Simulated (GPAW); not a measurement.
Runs of GPAW 26.7.0 on Al3Pd. Symmetry: Pm-3m, No. 221, cubic system. Conventional cell: a = 3.947 Å, b = 3.947 Å, c = 3.947 Å, α = 90.00°, β = 90.00°, γ = 90.00°. Pd (site symmetry m-3m) is surrounded by 12 Al at 2.79 Å. Al (site symmetry 4/mmm) is surrounded by 4 Pd at 2.79 Å and 8 Al at 2.79 Å. The cell comes from a database or a generator and needn't be the stable form of this composition.

```tsv
task	level	potentials or basis	cell	optimizer	fmax	max steps	convergence	gap on the mesh (eV)	pressure (GPa)	V0 of scaled cells (Å³/atom)	relaxed volume (Å³/atom)	B0 (GPa)
equation of state	LDA	the program's PAW data sets (release 1.2.1) made for this functional, pw	as given	-	-	-	-	-	-	(c)	-	124
relaxation of cell and atoms	PBEsol+D3(BJ)+ATM	PAW data sets generated in the run's folder for this functional, pw	relaxed	BFGS	0.02 eV/Å	60	density=1e-05 forces=0.0001	none	0.0	-	14.72	-
relaxation of cell and atoms	PBEsol+D4	PAW data sets generated in the run's folder for this functional, pw	relaxed	BFGS	0.02 eV/Å	60	density=1e-05 forces=0.0001	none	0.2	-	14.86	-
equation of state	PBE	GPAW PAW data sets (gpaw-data 1.2.1), pw	as given	-	-	-	-	-	-	15.60	-	(a)
equation of state	PBEsol	PAW data sets generated in the run's folder for this functional, pw	as given	-	-	-	-	-	-	15.17	-	(b)
```

Alike in all rows: no spin polarisation; k mesh 7 × 7 × 7; cutoff (eV) 600; smearing fermi-dirac 0.05 eV.

Task: Estimate the missing entries.

Result: (a) 108; (b) 117; (c) 14.77.

Caveats: the real-space grid changes only in steps as the cell moves (some runs); pairwise dispersion overbinds metals, which lowers pressure and volume (some runs).

A k mesh can miss the band edges, and the runs leave out spin-orbit coupling on Pd.

A gap of «none» marks a metal or a gap under the smearing width.

Not every run made on this cell is shown here.

Timing: 5 timed runs behind this (inputs of 4 atoms) took 75 s to 2.8 min of wall time each (median 2.4 min), on one thread of various Arm Neoverse and Intel Xeon processors. For example: PBEsol+D4 cell relaxation, 75 s; PBE equation of state, 2.4 min; LDA equation of state, 2.7 min; PBEsol equation of state, 2.8 min. The times give a sense of scale, and aren't a controlled comparison. The hosts were shared with other jobs.
